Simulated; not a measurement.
ZnSe: a vibration from a frozen displacement

All numbers below come from DFT PBE, scalar-relativistic, plane waves, PAW. Cutoff 420 eV, Γ-centred 8×8×8 k-points, Gaussian smearing of 0.05 eV. No spin polarisation. Energies are free energies at this smearing, counted from the undisturbed cell; pressure is positive in compression.

The starting cell (as given, not relaxed at this level; it stands at 2.1 GPa):

```
CELL_PARAMETERS angstrom
0.00000 2.83380 2.83380
2.83380 0.00000 2.83380
2.83380 2.83380 0.00000
ATOMIC_POSITIONS crystal
Zn 0.00000 0.00000 0.00000
Se 0.75000 0.75000 0.75000
```

Every Se atom is moved by x along the Cartesian unit vector (0.000, -0.707, -0.707); the cell and all other atoms stay fixed. The cell's volume is 45.51 Å³; the moved atoms weigh 78.971 u together and the others 65.380 u. Some rows repeat others by symmetry and weren't run.

| x (Å) | ΔE (meV/cell) | total force on the moved atoms along the move (eV/Å) | pressure (GPa) |
| --- | --- | --- | --- |
| -0.3000 | 268.31 | 1.8946 | 4.6361 |
| -0.2625 | 202.57 | 1.6146 | 4.0265 |
| -0.2250 | 147.00 | 1.3517 | 3.5061 |
| -0.1875 | 101.01 | 1.1035 | 3.0716 |
| -0.1500 | 64.08 | 0.8679 | 2.7200 |
| -0.1125 | 35.80 | 0.6421 | 2.4491 |
| -0.0750 | 15.83 | 0.4238 | 2.2569 |
| -0.0375 | 3.95 | 0.2107 | 2.1421 |
| 0.0000 | 0.00 | 0.0000 | 2.1040 |
| 0.0375 | 3.95 | -0.2107 | 2.1421 |
| 0.0750 | 15.83 | -0.4238 | 2.2569 |
| 0.1125 | 35.80 | -0.6421 | 2.4491 |
| 0.1500 | 64.08 | -0.8679 | 2.7200 |
| 0.1875 | 101.01 | -1.1035 | 3.0716 |
| 0.2250 | 147.00 | -1.3517 | 3.5061 |
| 0.2625 | 202.57 | -1.6146 | 4.0265 |
| 0.3000 | 268.31 | -1.8946 | 4.6361 |

Q: What frequency belongs to this motion?

A: The force constant is k = −dF/dx = 5.619 eV/Å², from the parabola through x = -0.0375, 0 and 0.0375. In every cell the moved atoms swing against the rest, so the mass is μ = m₁m₂/(m₁ + m₂) = 35.768 u, and ν̃ = 521.5 cm⁻¹ × √(|k|/μ) = 207 cm⁻¹, at this cell's pressure of 2.1 GPa. To first order in x, and within 1 %, the force on every atom lies along the move and, within each of the two groups, in proportion to the atom's mass, so this is itself a mode at the zone centre of this cell, taken without macroscopic field (the transverse frequency in a polar insulator).

Q: How far does the harmonic law reach?

A: At x = -0.300 Å, kx²/2 = 252.86 meV against the computed 268.31 meV (+6.1 %): the well is still close to harmonic there.

Q: The pressure changes with x². What does that say about the frequency under compression?

A: With E = k(V)x²/2, k ∝ V^(−2γ) and x scaling with the cell as V^(1/3), P − P0 = −∂E/∂V = (2γ − 2/3) ΔE/V. At x = 0.0750 Å, V(P − P0) = 45.51 × 0.15292 / 160.2 eV = 43.44 meV and ΔE = 15.83 meV, so γ = 1/3 + V(P − P0)/(2ΔE) = 1.71. This is the Grüneisen parameter of the motion under uniform scaling of the cell: shrinking the cell evenly by 1 % in volume raises the frequency by about 1.71 %.

The restoring force comes mainly from the polar-covalent Zn–Se bonds: this move shortens one of the four around each Se, lengthens another and leaves two unchanged to first order. Short-range repulsion grows faster than the attraction on the stretched side weakens, which probably explains both the slight stiffening at large x and the rise of the frequency on compression.

The 207 cm⁻¹ lies close to the measured transverse optical mode of zinc blende ZnSe, but part of that agreement comes from the cell. Its lattice constant is essentially the experimental one, and the residual 2.1 GPa reflects the usual PBE underbinding; with the positive Grüneisen parameter, relaxation to zero pressure should lower the frequency.

The exact evenness of the well doesn't show that cubic anharmonicity is absent. Tetrahedral symmetry allows a third-order term proportional to the product of the three Cartesian displacements, which vanishes in the energy along this direction but would make the well lopsided along a bond.

Cost: 9 of the runs behind this (PBE single point; inputs of 2 atoms) took 4.2 to 5 s of wall time each (median 4.9 s), on one thread of Intel Xeon 6975P-C (Granite Rapids) or Intel Xeon Platinum 8259CL (Skylake/Cascade Lake). Launch command: `dft run input.yaml --threads 1 --pin off --max-ram 2560MiB --backend cpu --events-out ev --progress --plain --runs-dir out`. The hosts were shared, and the program was a development build.
